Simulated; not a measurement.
## Symmetry broken, then relaxed in InP

Computed with DFT PBE, scalar-relativistic, plane waves, PAW. The runs took a 420 eV cutoff, a Γ-centred 4×4×4 mesh and Gaussian smearing (0.05 eV). No spin polarisation. Energies are free energies at this smearing, counted from the undisturbed cell; pressure is positive in compression.

The undisturbed cell (relaxed at this level):

```
CELL_PARAMETERS angstrom
-5.96007 -5.96007 0.00000
-5.96007 0.00000 -5.96007
0.00000 -5.96007 -5.96007
ATOMIC_POSITIONS crystal
In 0.50000 0.50000 0.50000
In 0.00000 0.50000 0.50000
In 0.50000 0.00000 0.50000
In 0.00000 0.00000 0.50000
In 0.50000 0.50000 0.00000
In 0.00000 0.50000 0.00000
In 0.50000 0.00000 0.00000
In 0.00000 0.00000 0.00000
P 0.12500 0.12500 0.12500
P 0.62500 0.12500 0.12500
P 0.12500 0.62500 0.12500
P 0.62500 0.62500 0.12500
P 0.12500 0.12500 0.62500
P 0.62500 0.12500 0.62500
P 0.12500 0.62500 0.62500
P 0.62500 0.62500 0.62500
```

The atoms are displaced (Å, in the unstrained cell):

| atom | ux | uy | uz |
| --- | --- | --- | --- |
| In1 | -0.022 | -0.084 | 0.052 |
| In2 | -0.028 | 0.012 | -0.006 |
| In3 | -0.089 | -0.020 | -0.013 |
| In4 | 0.013 | 0.118 | -0.011 |
| In5 | 0.010 | 0.054 | -0.027 |
| In6 | 0.038 | 0.092 | -0.008 |
| In7 | 0.001 | 0.002 | 0.084 |
| In8 | -0.008 | -0.082 | 0.003 |
| P9 | 0.007 | 0.060 | -0.052 |
| P10 | -0.008 | -0.060 | -0.013 |
| P11 | 0.014 | -0.006 | 0.052 |
| P12 | 0.010 | 0.035 | -0.078 |
| P13 | 0.021 | -0.054 | 0.018 |
| P14 | 0.064 | 0.012 | 0.019 |
| P15 | 0.122 | 0.001 | 0.026 |
| P16 | -0.145 | -0.081 | -0.045 |

Cell and atoms are then relaxed.

**Question.** Does the relaxation return to the undisturbed structure?

**Answer.** Yes (up to a choice of domain or origin): same space group and volume, and an energy 0.0 meV/atom from it. The disturbance itself cost 37.3 meV/atom. The final space group reads F-43m (tolerance 0.05 Å) and the volume changes by -0.05 %.

Final structure:

```
CELL_PARAMETERS angstrom
-5.95941 -5.95931 -0.00043
-5.95955 -0.00029 -5.95937
-0.00064 -5.95910 -5.95902
ATOMIC_POSITIONS crystal
In 0.50003 0.49999 0.50004
In 0.00003 0.49998 0.50002
In 0.49998 0.00002 0.49998
In 0.99999 0.00000 0.50000
In 0.49998 0.49999 0.00001
In 0.99996 0.50003 0.00000
In 0.50003 0.99998 0.00000
In 0.00003 0.00000 0.00002
P 0.12501 0.12502 0.12498
P 0.62502 0.12500 0.12497
P 0.12498 0.62500 0.12500
P 0.62496 0.62499 0.12502
P 0.12498 0.12499 0.62500
P 0.62499 0.12499 0.62499
P 0.12501 0.62500 0.62499
P 0.62501 0.62502 0.62499
```

The relaxation, step by step (energy from the first step; small jumps at an unchanged geometry come where the plane waves are selected anew for the new cell):

| step | ΔE (meV/atom) | largest force component (eV/Å) | pressure (GPa) |
| --- | --- | --- | --- |
| 1 | 0.0 | 1.521 | 0.43 |
| 2 | -25.5 | 0.995 | 1.02 |
| 3 | -37.3 | 0.015 | 0.12 |
| 4 | -37.3 | 0.001 | 0.00 |
| 5 | -37.3 | 0.001 | 0.00 |

Cost: 3 runs of about 13 core-minutes in all, on AMD EPYC 7R43 (Zen 3) (shared hosts).